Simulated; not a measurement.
## ScAg, space group Pm-3m: a supercell folding check, step by step

With the DFT code, driven from Python.

At the Python prompt:
```pycon
>>> import warnings
>>> import dft as az
>>> from ase import Atoms
>>> FUNCTIONAL = "pbesol"
>>> warnings.simplefilter("ignore", az.DeckWarning)
>>> atoms = Atoms(
...     ["Sc", "Ag"],
...     scaled_positions=[
...         [0.5, 0.5, 0.5],
...         [0.0, 0.0, 0.0],
...     ],
...     cell=[
...         [3.412, 0.0, 0.0],
...         [0.0, 3.412, 0.0],
...         [0.0, 0.0, 3.412],
...     ],
...     pbc=True,
... )
>>> crystal = az.Crystal.from_ase(atoms)
>>> crystal.resolved().tree()["lattice"]
((3.412, 0.0, 0.0), (0.0, 3.412, 0.0), (0.0, 0.0, 3.412))
>>> # the mesh shrinks as the cell grows, so that all cells sample the same points
>>> mesh = (6, 6, 6)
>>> rows = []
>>> for repeats in [(1, 1, 1), (1, 2, 1), (2, 2, 1)]:
...     calc = (
...         crystal.supercell(*repeats).calculation()
...         .functional(FUNCTIONAL)
...         .occupations(az.OccupationsMethod.FERMI_DIRAC, width=150 * az.meV)
...         .kpoints(*(k // n for k, n in zip(mesh, repeats)))
...     )
...     r = calc.run().report
...     n = len(r["lattice"]["sites"])
...     rows.append((repeats, n, r["free_energy_ev"] / n, r["fermi_energy_ev"], r["n_kpoints"], r["n_symmetry_ops"]))
...

>>> print("       repeats           atoms       F/atom eV  Fermi level eV        k-points  symmetry operations")
       repeats           atoms       F/atom eV  Fermi level eV        k-points  symmetry operations
>>> for row in rows:
...     print(f"{str(row[0]):>14s}  {row[1]:14d}  {row[2]:14.5f}  {row[3]:14.4f}  {row[4]:14d}  {row[5]:19d}")
...
     (1, 1, 1)               2     -4817.13458         13.5081              20                   48
     (1, 2, 1)               4     -4817.13458         13.5081              20                   32
     (2, 2, 1)               8     -4817.13458         13.5081              12                   64
```

Reading the output:
- Total energies depend on the potentials; only differences at equal settings carry meaning.
- The mesh is modest for a metal, so energies can be off by several to tens of meV an atom and pressures by half a GPa or more; differences at equal mesh fare better.
- A Fermi-Dirac width this large means warm electrons, whose thermal share enters the free energy.
- The structure is a deposited one; some such entries were measured under pressure or heat, so a shift against it needn't be the functional's error alone.
- The count of operations in a supercell holds its pure translations too, and an uneven repeat can lower the point group.
- Wall time of the script: 8.4 s on 1 thread of Arm Neoverse V2 (shared host), peak memory 0.51 GiB.

(Lines on the test bed's own set-up are left out of the output.)
